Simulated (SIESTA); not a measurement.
ZrPbO3:

```
Pb Zr O
1.0
     4.13400    0.00000    0.00000
     0.00000    2.94500    2.94850
     0.00000   -2.94500    2.94850
Pb Zr O
1 1 3
Direct
  0.00000 0.00000 0.00000
  0.50000 0.53100 0.53100
  0.00000 0.52000 0.52000
  0.50000 0.03800 0.51800
  0.50000 0.51800 0.03800
```

Base run:

| Item | Value |
| --- | --- |
| Program | SIESTA 5.4.2 |
| Functional | PBEsol |
| Potentials or basis | PseudoDojo 0.4 standard (PBEsol files) |
| Basis | DZP (energy shift 0.003 Ry; two zetas on semicore shells) |
| Grid cutoff | 800 Ry |
| Energy shift | 0.003 Ry |
| k mesh | 7 × 7 × 7 |
| Occupations | fermi-dirac, width 0.05 eV |
| Spin | no spin polarisation |

Its results: band gap on the k mesh 2.56 eV, indirect (least direct gap 2.66 eV); pressure 1.3 GPa; largest force 0.988 eV/Å.

Task: The run is repeated on the same cell with these changes: functional from PBEsol to LDA; potentials or basis from PseudoDojo 0.4 standard (PBEsol files) to PseudoDojo 0.4 standard (LDA files). What comes out?

Result: Band gap on the k mesh 2.54 eV, indirect (least direct gap 2.65 eV); pressure -2.6 GPa; largest force 0.982 eV/Å.

Caveats: spin-orbit coupling is left out, which as a rule narrows the gap of such compounds by several tenths of an eV; the mesh misses the band edges, which the band path finds closer together; the basis of atomic orbitals isn't converged, which shifts pressures, moduli and gaps.

Wall-clock times with 5 atoms in the input: LDA band structure, 73 s; PBEsol band structure, 77 s. They ran on one thread of AMD EPYC 9R45 (Zen 5). This isn't a like-for-like benchmark. The hosts were shared with other jobs, which can slow a run.
